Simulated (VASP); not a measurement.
# Fe (P6_3/mmc) in VASP: notebook

One crystal, Fe, is run at these levels: PBEsol; tasks: relaxation of cell and atoms.

Everything below comes from runs of VASP 6.6.1. Logs are shortened: lines on timing, memory, paths and dates and some standing lists are left out, and cuts for length are marked.

## Step 1: The crystal as given

Symmetry: P6_3/mmc, No. 194, hexagonal system. Conventional cell: a = 2.434 Å, b = 2.434 Å, c = 3.842 Å, α = 90.00°, β = 90.00°, γ = 120.00°. Fe (site symmetry -6m2) is surrounded by 12 Fe at 2.38 to 2.43 Å.

This isn't the form of Fe at room conditions, which is bcc.

## Step 2: Relaxation of cell and atoms, PBEsol

The input, INCAR:

```
SYSTEM = Fe
PREC = Accurate
ENCUT = 600
EDIFF = 1E-6
ISMEAR = 0
SIGMA = 0.03
LREAL = .False.
LASPH = .True.
NELM = 80
ALGO = Normal
ISIF = 3
LWAVE = .False.
LCHARG = .False.
GGA = PS
IBRION = 2
NSW = 90
EDIFFG = -0.01
```

The input, KPOINTS:

```
regular mesh
0
Gamma
  12 12 7
  0 0 0
```

The input, POSCAR:

```
Fe
1.0
    2.4341575900      0.0000000000      0.0000000000
   -1.2170787900      2.1080423100      0.0000000000
    0.0000000000      0.0000000000      3.8419344700
Fe
2
Direct
    0.3333333300      0.6666666700      0.2500000000
    0.6666666700      0.3333333300      0.7500000000
```

Potentials or basis: VASP PAW PBE potentials, release 64 (Fe).

Command:

```bash
$ cat potpaw_PBE.64/Fe/POTCAR > POTCAR
$ mpirun -np 1 vasp_std > vasp.out
```

OUTCAR:

```text
SYSTEM = Fe
   PREC = Accurate
   ENCUT = 600
   EDIFF = 1E-6
   ISMEAR = 0
   LREAL = .False.
   LASPH = .True.
   NELM = 80
   ISIF = 3
   GGA = PS
   IBRION = 2
   NSW = 90
   EDIFFG = -0.01

 ion  position               nearest neighbor table
   1  0.333  0.667  0.250-   2 2.38   2 2.38   2 2.38   2 2.38   2 2.38   2 2.38
   2  0.667  0.333  0.750-   1 2.38   1 2.38   1 2.38   1 2.38   1 2.38   1 2.38

  LATTYP: Found a hexagonal cell.
 ALAT       =     2.4341575900
 C/A-ratio  =     1.5783425386

  Lattice vectors:

 A1 = (   2.4341575900,   0.0000000000,   0.0000000000)
 A2 = (  -1.2170787900,   2.1080423100,   0.0000000000)
 A3 = (   0.0000000000,   0.0000000000,   3.8419344700)

Analysis of symmetry for initial positions (statically):
=====================================================================
 Subroutine PRICEL returns:
 Original cell was already a primitive cell.

 Routine SETGRP: Setting up the symmetry group for a
 hexagonal supercell.

 Subroutine GETGRP returns: Found 24 space group operations
 (whereof 12 operations were pure point group operations)
 out of a pool of 24 trial point group operations.

The static configuration has the point symmetry D_3d.
 The point group associated with its full space group is D_6h.

Analysis of symmetry for dynamics (positions and initial velocities):
=====================================================================
 Subroutine PRICEL returns:
 Original cell was already a primitive cell.

 Routine SETGRP: Setting up the symmetry group for a
 hexagonal supercell.

 Subroutine GETGRP returns: Found 24 space group operations
 (whereof 12 operations were pure point group operations)
 out of a pool of 24 trial point group operations.

The dynamic configuration has the point symmetry D_3d.
 The point group associated with its full space group is D_6h.

 Subroutine INISYM returns: Found 24 space group operations
 (whereof 12 operations are pure point group operations),
 and found     1 'primitive' translations

----------------------------------------------------------------------------------------

                                     Primitive cell

  volume of cell :      19.7141

  direct lattice vectors                    reciprocal lattice vectors
     2.434157590  0.000000000  0.000000000     0.410819745  0.237186889  0.000000000
    -1.217078790  2.108042310  0.000000000     0.000000000  0.474373780  0.000000000
     0.000000000  0.000000000  3.841934470     0.000000000  0.000000000  0.260285543

  length of vectors
     2.434157590  2.434157588  3.841934470     0.474373780  0.474373780  0.260285543

  position of ions in fractional coordinates (direct lattice)
     0.333333330  0.666666670  0.250000000
     0.666666670  0.333333330  0.750000000

  ion indices of the primitive-cell ions
   primitive index   ion index
                 1           1
                 2           2

----------------------------------------------------------------------------------------

 KPOINTS: regular mesh

Automatic generation of k-mesh.
 Grid dimensions read from file:
 generate k-points for:   12   12    7

 Generating k-lattice:

  Cartesian coordinates                     Fractional coordinates (reciprocal lattice)
     0.034234979  0.019765574  0.000000000     0.083333333  0.000000000  0.000000000
     0.000000000  0.039531148  0.000000000     0.000000000  0.083333333  0.000000000
     0.000000000  0.000000000  0.037183649     0.000000000  0.000000000  0.142857143

  Length of vectors
     0.039531148  0.039531148  0.037183649

  Shift w.r.t. Gamma in fractional coordinates (k-lattice)
     0.000000000  0.000000000  0.000000000

 Subroutine IBZKPT returns following result:
 ===========================================

 Found     76 irreducible k-points:

 Following reciprocal coordinates:
            Coordinates               Weight
  0.000000  0.000000  0.000000      1.000000
  0.083333  0.000000  0.000000      6.000000
  0.166667  0.000000  0.000000      6.000000
  0.250000 -0.000000  0.000000      6.000000
  0.333333  0.000000  0.000000      6.000000
  0.416667  0.000000  0.000000      6.000000
[... 16 lines left out ...]
  0.250000 -0.000000  0.142857     12.000000
  0.333333  0.000000  0.142857     12.000000
 [... further k-points ...]
   k-points           NKPTS =     76   k-points in BZ     NKDIM =     76   number of bands    NBANDS=     12
   number of dos      NEDOS =    301   number of ions     NIONS =      2
   total plane-waves  NPLWV =  12800
   dimension x,y,z NGX =    20 NGY =   20 NGZ =   32
   dimension x,y,z NGXF=    40 NGYF=   40 NGZF=   64
   ions per type =               2
   NGX,Y,Z   is equivalent  to a cutoff of  13.66, 13.66, 13.85 a.u.
   NGXF,Y,Z  is equivalent  to a cutoff of  27.32, 27.32, 27.69 a.u.
 SYSTEM =  Fe
   PREC   = accura    normal or accurate (medium, high low for compatibility)
   ISTART =      0    job   : 0-new  1-cont  2-samecut
   ICHARG =      2    charge: 1-file 2-atom 10-const
   ISPIN  =      1    spin polarized calculation?
   LNONCOLLINEAR =      F non collinear calculations
   LSORBIT =      F    spin-orbit coupling
   LASPH  =      T    aspherical Exc in radial PAW
   ENCUT  =  600.0 eV  44.10 Ry    6.64 a.u.   4.86  4.86  7.67*2*pi/ulx,y,z
   NELM   =     80;   NELMIN=  2; NELMDL= -5     # of ELM steps
   EDIFF  = 0.1E-05   stopping-criterion for ELM
   LREAL  =      F    real-space projection
   EDIFFG = -.1E-01   stopping-criterion for IOM
   NSW    =     90    number of steps for IOM
   IBRION =      2    ionic relax: 0-MD 1-quasi-New 2-CG
   NFREE  =      1    steps in history (QN), initial steepest desc. (CG)
   ISIF   =      3    stress and relaxation
   ISYM   =      2    0-nonsym 1-usesym 2-fastsym
   POTIM  = 0.5000    time-step for ionic-motion
   TEBEG  =    0.0;   TEEND  =   0.0 temperature during run
   PSTRESS=    0.0 pullay stress
   NELECT =      16.0000    total number of electrons
   NUPDOWN=      -1.0000    fix difference up-down
   EMIN   =  10.00;   EMAX   =-10.00  energy-range for DOS
   EFERMI =   0.00;   METHOD = LEGACY
   ISMEAR =     0;   SIGMA  =   0.03  broadening in eV -4-tet -1-fermi 0-gaus
   EFERMI_NEDOS =   21; number of points for ismear=-14 and -15
   IALGO  =     38    algorithm
   IMIX   =      4    mixing-type and parameters
     AMIX     =   0.40;   BMIX     =  1.00
     AMIX_MAG =   1.60;   BMIX_MAG =  1.00
  volume/ion in A,a.u.               =       9.86        66.52
  Fermi-wavevector in a.u.,A,eV,Ry     =   1.527058  2.885721 31.727505  2.331906
  Thomas-Fermi vector in A             =   2.635006
   LORBIT       =      0    0 simple, 1 ext, 2 COOP (PROOUT), +10 PAW based schemes
   GGA     = PS    functional components
   LHFCALC =     F    Hartree Fock is set to
   AEXX    =    0.0000 exact exchange contribution
   IVDW    =     0    specifies the selected vdW correction
   LEPSILON=     F    determine dielectric tensor
   LRPA    =     F    only Hartree local field effects (RPA)
 conjugate gradient relaxation of ions
 non-spin polarized calculation
 Gauss-broadening in eV      SIGMA  =   0.03
  energy-cutoff  :      600.00
  volume of cell :       19.71
 maximum number of plane-waves:       687
 NGX is ok and might be reduce to    20
   NGX =  9   NGY =  9   NGZ = 15

--------------------------------------- Ionic step        1  -------------------------------------------

 number of electron      15.9999994 magnetization

 Free energy of the ion-electron system (eV)
  ---------------------------------------------------
  ext. energy  EPLUGINS =         0.00000000
  ---------------------------------------------------
  free energy    TOTEN  =       -17.87231446 eV

  energy without entropy =      -17.87082815  energy(sigma->0) =      -17.87157130

------------------------ aborting loop because EDIFF is reached ----------------------------------------

  FORCE on cell =-STRESS in cart. coord.  units (eV):
  Direction    XX          YY          ZZ          XY          YZ          ZX
  --------------------------------------------------------------------------------------
  -------------------------------------------------------------------------------------
  Total       -0.3266630     -0.3266630     -0.1057854     -0.0000000      0.0000000     -0.0000000
  in kB      -26.5480473    -26.5480473     -8.5972235     -0.0000001      0.0000000     -0.0000000
  external PRESSURE =     -20.5644394 kB  Pullay stress =       0.0000000 kB

 VOLUME and BASIS-vectors are now :
 -----------------------------------------------------------------------------
  energy-cutoff  :      600.00
  volume of cell :       19.71
      direct lattice vectors                 reciprocal lattice vectors
     2.434157590  0.000000000  0.000000000     0.410819745  0.237186889  0.000000000
    -1.217078790  2.108042310  0.000000000     0.000000000  0.474373780  0.000000000
     0.000000000  0.000000000  3.841934470     0.000000000  0.000000000  0.260285543
[... 109 lines left out ...]
 POSITION                                       TOTAL-FORCE (eV/Angst)
 -----------------------------------------------------------------------------------
     -0.00000      1.40005      0.96149         0.000000     -0.000000      0.000000
      1.21248      0.70003      2.88447        -0.000000      0.000000      0.000000
 -----------------------------------------------------------------------------------
    total drift:                                0.000000     -0.000000     -0.000000

  FREE ENERGIE OF THE ION-ELECTRON SYSTEM (eV)
  ---------------------------------------------------
  free  energy   TOTEN  =       -17.8734759597 eV

  energy  without entropy=      -17.8721091325  energy(sigma->0) =      -17.87279255

--------------------------------------- Ionic step        5  -------------------------------------------

 number of electron      15.9999994 magnetization

 Free energy of the ion-electron system (eV)
  ---------------------------------------------------
  ext. energy  EPLUGINS =         0.00000000
  ---------------------------------------------------
  free energy    TOTEN  =       -17.87348566 eV

  energy without entropy =      -17.87210708  energy(sigma->0) =      -17.87279637

 E-fermi :   7.2511     XC(G=0): -14.1870

 val. band max:        7.2285272914   @ k =   0.3333   0.2500   0.2857
 cond. band min:       7.2570123177   @ k =   0.4167   0.0833   0.4286
 fundamental gap:      0.0284850263
 Fermi energy:         7.2510898471

 k-point     1 :       0.0000    0.0000    0.0000
  band No.  band energies     occupation
      1      -1.9884      2.00000
      2       2.0026      2.00000
      3       5.4506      2.00000
      4       5.4506      2.00000
      5       5.5706      2.00000
      6       5.9446      2.00000
      7       5.9446      2.00000
      8       6.3281      2.00000
      9       6.3281      2.00000
     10       7.6939      0.00000
     11       7.9702      0.00000
     12       7.9702      0.00000

 k-point     2 :       0.0833    0.0000    0.0000
  band No.  band energies     occupation
      1      -1.7219      2.00000
      2       2.1771      2.00000
      3       5.1356      2.00000
      4       5.6046      2.00000
      5       5.8085      2.00000
      6       5.8877      2.00000
      7       6.0692      2.00000
      8       6.0795      2.00000
      9       6.2232      2.00000
     10       6.5882      2.00000
     11       8.0202      0.00000
     12       9.4803      0.00000
[... 316 lines left out ...]
 k-point    24 :       0.3333    0.0000    0.1429
  band No.  band energies     occupation
      1       1.4546      2.00000
      2       2.9222      2.00000
      3       3.4085      2.00000
      4       4.3714      2.00000
      5       5.4891      2.00000
      6       5.5182      2.00000
      7       6.0981      2.00000
      8       7.4066      0.00000
      9       7.5017      0.00000
     10       7.5947      0.00000
     11       8.2367      0.00000
     12      13.3179      0.00000

 [... further k-points ...]

------------------------ aborting loop because EDIFF is reached ----------------------------------------

  FORCE on cell =-STRESS in cart. coord.  units (eV):
  Direction    XX          YY          ZZ          XY          YZ          ZX
  --------------------------------------------------------------------------------------
  -------------------------------------------------------------------------------------
  Total        0.0063657      0.0063657     -0.0019673      0.0000000     -0.0000000      0.0000000
  in kB        0.5208111      0.5208111     -0.1609563      0.0000000     -0.0000000      0.0000000
  external PRESSURE =       0.2935553 kB  Pullay stress =       0.0000000 kB

 VOLUME and BASIS-vectors are now :
 -----------------------------------------------------------------------------
  energy-cutoff  :      600.00
  volume of cell :       19.58
      direct lattice vectors                 reciprocal lattice vectors
     2.425357318 -0.000000000 -0.000000000     0.412310381  0.238047509 -0.000000000
    -1.212678654  2.100421051  0.000000000     0.000000000  0.476095019 -0.000000000
    -0.000000000  0.000000000  3.844069538     0.000000000 -0.000000000  0.260140976

 POSITION                                       TOTAL-FORCE (eV/Angst)
 -----------------------------------------------------------------------------------
     -0.00000      1.40028      0.96102         0.000000     -0.000000      0.000000
      1.21268      0.70014      2.88305        -0.000000      0.000000      0.000000
 -----------------------------------------------------------------------------------
    total drift:                                0.000000     -0.000000     -0.000000

  FREE ENERGIE OF THE ION-ELECTRON SYSTEM (eV)
  ---------------------------------------------------
  free  energy   TOTEN  =       -17.8734856645 eV

  energy  without entropy=      -17.8721070778  energy(sigma->0) =      -17.87279637

 reached required accuracy - stopping structural energy minimisation
```

Run time: 47 s. Hardware: 1 thread of Intel Xeon Platinum 8259CL at 2.50GHz (Skylake/Cascade Lake), shared host; peak memory 0.15 GiB.

Results:

| Quantity | Value |
| --- | --- |
| Free energy | -17.8735 eV |
| Relaxed volume | 9.79 Å³/atom |
| Relaxed cell | a = 2.425 Å, b = 2.425 Å, c = 3.844 Å, α = 90.00°, β = 90.00°, γ = 120.00° |
| Space group after relaxing (to 0.05 Å) | P6_3/mmc (No. 194) |
| Energy gained by relaxing | 0.6 meV/atom |
| Ionic steps | 5 |
| Pressure after relaxing | 0.0 GPa |
| Band gap on the k mesh | none (metal or under the smearing width) |

The path:
| step | energy change (eV) | largest force (eV/Å) | pressure (GPa) | volume (Å³) |
| --- | --- | --- | --- | --- |
| 1 | 0.0000 | 0.0000 | -2.06 | 19.71 |
| 2 | 0.0016 | 0.0000 | 3.87 | 19.36 |
| 3 | -0.0011 | 0.0000 | 0.20 | 19.57 |
| 4 | -0.0012 | 0.0000 | -0.03 | 19.59 |
| 5 | -0.0012 | 0.0000 | 0.03 | 19.58 |

Final structure:
```
Fe
1.0
     2.42536    0.00000    0.00000
    -1.21268    2.10042    0.00000
     0.00000    0.00000    3.84407
Fe
2
Direct
  0.33333 0.66667 0.25000
  0.66667 0.33333 0.75000
```

Levels at points of the mesh, in eV from the Fermi level:
```
           k point  band 6  band 7  band 8  band 9  band 10  band 11
(0.00, 0.00, 0.00)   -1.31   -1.31   -0.92   -0.92     0.44     0.72
(0.50, 0.00, 0.00)   -1.67   -1.18    0.84    1.08     1.11     2.77
```

Caveat: the PAW data sets were made with another functional, which shifts forces and pressure a little; the run has no spin polarisation.

## Step 3: Relaxation of cell and atoms, PBEsol

This run uses another cell than the first one, of 9.79 Å³/atom, 0.993 times its volume.

Changes to INCAR since step 2:

```diff
@@ -3,3 +3,3 @@
 ENCUT = 600
-EDIFF = 1E-6
+EDIFF = 1E-7
 ISMEAR = 0
@@ -16,2 +16,2 @@
 NSW = 90
-EDIFFG = -0.01
+EDIFFG = -0.005
```

KPOINTS is that of step 2.

The input, POSCAR:

```
Fe                                      
1.0
    2.4253573179     -0.0000000000     -0.0000000000
   -1.2126786540      2.1004210508      0.0000000000
   -0.0000000000      0.0000000000      3.8440695377
  Fe            
     2
Direct
     0.3333333300000021    0.6666666699999979    0.2500000000000000
     0.6666666699999979    0.3333333300000021    0.7500000000000000
```

Potentials or basis: VASP PAW PBE potentials, release 64 (Fe).

Command:

```bash
$ cat potpaw_PBE.64/Fe/POTCAR > POTCAR
$ mpirun -np 1 vasp_std > vasp.out
```

Run time: 17 s. Hardware: 1 thread of Intel Xeon Platinum 8259CL at 2.50GHz (Skylake/Cascade Lake), shared host; peak memory 0.15 GiB.

The run converged. Its results:

```yaml
Free_energy: -17.8734 eV
Pressure_after_relaxing: 0.0 GPa
Band_gap_on_the_k_mesh: none (metal or under the smearing width)
```

Final structure:
```yaml
crystal:
  lattice:
    - [2.42536, 0.00000, 0.00000]
    - [-1.21268, 2.10042, 0.00000]
    - [0.00000, 0.00000, 3.84407]
  atoms:
    - { symbol: Fe, position: [0.33333, 0.66667, 0.25000] }
    - { symbol: Fe, position: [0.66667, 0.33333, 0.75000] }
```

Levels at points of the mesh, in eV from the Fermi level:
```
           k point  band 6  band 7  band 8  band 9  band 10  band 11
(0.00, 0.00, 0.00)   -1.31   -1.31   -0.92   -0.92     0.44     0.72
(0.50, 0.00, 0.00)   -1.67   -1.18    0.84    1.08     1.11     2.77
```

Caveat: the relaxation stopped at its first step, so nothing moved; the PAW data sets were made with another functional, which shifts forces and pressure a little; the run has no spin polarisation. Spin polarisation is off, so any magnetic state and its effect on volume and gap are missing.
